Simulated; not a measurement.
YbAl3:

```
Yb Al
1.0
     4.29210    0.00000    0.00000
     0.00000    4.29210    0.00000
     0.00000    0.00000    4.29210
Yb Al
1 3
Cartesian
  0.0000 0.0000 0.0000
  2.1460 0.0000 2.1460
  2.1460 2.1460 0.0000
  0.0000 2.1460 2.1460
```

The cell comes from a database or a generator and needn't be the stable form of this composition.

Base run:

- Program: an electronic-structure code
- Functional: PBEsol
- Potentials or basis: built-in PAW
- Cutoff: 420 eV (not typed: the program's choice for these potentials)
- k mesh: 6 × 6 × 6
- Occupations: fermi-dirac, width 0.05 eV
- Spin: collinear spin, ferromagnetic start
- Starting moments: [1.0, 0.0, 0.0, 0.0] μB

Its results: band gap on the k mesh none (metal or under the smearing width); pressure -5.0 GPa; net moment 0.00 μB per cell.

Question: The run is repeated on the same cell with these changes: functional from PBEsol to PBE; occupations from fermi-dirac, width 0.05 eV to gaussian, width 0.028 eV. What comes out?

Answer: Band gap on the k mesh none (metal or under the smearing width); pressure -2.8 GPa; net moment 0.00 μB per cell.

Caveats: spin-orbit coupling is left out, which moves the levels of the heavy elements; without U or exact exchange the f levels are misplaced, which can close gaps and shift moments and volumes; the starting moments weren't kept; the PAW data sets come from PBE, with cores solved anew for the run's functional, which leaves a small shift of forces and pressure (some runs).

Wall-clock times with 4 atoms in the input: PBE single point, 1.8 s on 2 threads of Intel Xeon 6975P-C (Granite Rapids); PBEsol band structure, 34 s on 2 threads of Intel Xeon at 2.5 GHz (Skylake/Cascade Lake). Launch command: `dft run input.yaml --threads 2 --pin off --max-ram 5632MiB --backend cpu --events-out ev --progress --plain --runs-dir out`. Each time covers all that its run computed. The hosts were shared, so the times are rough. The program was a development build.
